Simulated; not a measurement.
Cost of a DFT run on CsH2SNO3

```yaml
crystal:
  lattice:
    - [8.3230546831, 0.0, 0.0]
    - [0.0, 7.654174, 0.0]
    - [-3.7241519594, 0.0, 7.888296586]
  atoms:
    - { symbol: Cs, position: [0.18371, 0.853999, 0.940486] }
    - { symbol: Cs, position: [0.81629, 0.353999, 0.559514] }
    - { symbol: Cs, position: [0.81629, 0.146001, 0.059514] }
    - { symbol: Cs, position: [0.18371, 0.646001, 0.440486] }
    - { symbol: H, position: [0.529606, 0.007501, 0.340752] }
    - { symbol: H, position: [0.470394, 0.507501, 0.159248] }
    - { symbol: H, position: [0.470394, 0.992499, 0.659248] }
    - { symbol: H, position: [0.529606, 0.492499, 0.840752] }
    - { symbol: H, position: [0.643439, 0.882528, 0.264279] }
    - { symbol: H, position: [0.356561, 0.382528, 0.235721] }
    - { symbol: H, position: [0.356561, 0.117472, 0.735721] }
    - { symbol: H, position: [0.643439, 0.617472, 0.764279] }
    - { symbol: S, position: [0.728684, 0.848384, 0.544923] }
    - { symbol: S, position: [0.271316, 0.348384, 0.955077] }
    - { symbol: S, position: [0.271316, 0.151616, 0.455077] }
    - { symbol: S, position: [0.728684, 0.651616, 0.044923] }
    - { symbol: "N", position: [0.654431, 0.962596, 0.363769] }
    - { symbol: "N", position: [0.345569, 0.462596, 0.136231] }
    - { symbol: "N", position: [0.345569, 0.037404, 0.636231] }
    - { symbol: "N", position: [0.654431, 0.537404, 0.863769] }
    - { symbol: O, position: [0.596403, 0.712742, 0.531432] }
    - { symbol: O, position: [0.403597, 0.212742, 0.968568] }
    - { symbol: O, position: [0.403597, 0.287258, 0.468568] }
    - { symbol: O, position: [0.596403, 0.787258, 0.031432] }
    - { symbol: O, position: [0.746215, 0.980897, 0.673959] }
    - { symbol: O, position: [0.253785, 0.480897, 0.826041] }
    - { symbol: O, position: [0.253785, 0.019103, 0.326041] }
    - { symbol: O, position: [0.746215, 0.519103, 0.173959] }
    - { symbol: O, position: [0.898425, 0.771792, 0.566061] }
    - { symbol: O, position: [0.101575, 0.271792, 0.933939] }
    - { symbol: O, position: [0.101575, 0.228208, 0.433939] }
    - { symbol: O, position: [0.898425, 0.728208, 0.066061] }
kpoints:
  mp_grid: { grid: [3, 3, 3] }
scf:
  occupations: { method: fermi_dirac, width: 0.02 }
hamiltonian:
  xc: pbe
  pseudopotentials: { kind: paw }
output:
  forces: true
  stress: true
  populations: true
  efg:
    quadrupole_moments_barn:
      Cs: -0.00343
      H: 0.00285783
      S: -0.0694
      "N": 0.02044
      O: -0.02558
    contact_densities: true
```

```sh
dft run input.yaml --threads 1 --pin off --max-ram 2560MiB --backend cpu --events-out ev --progress --plain --runs-dir out
```

It runs on 1 thread of Intel Xeon Platinum 8559C (Emerald Rapids) (x86_64; 32 cores open to the job, memory cap 2.5 GiB, no GPU), a shared host with a load of 0.3 a core.

(1) Estimate the wall time and the peak memory.

## Answers

(1) About 38 s of wall time (38 s of CPU time) and 1.2 GiB. The run holds 160 valence electrons in 112 bands, about 9833 plane waves a k-point and 10 irreducible k-points, and took 9 SCF iterations. Times on a shared host vary by tens of per cent.
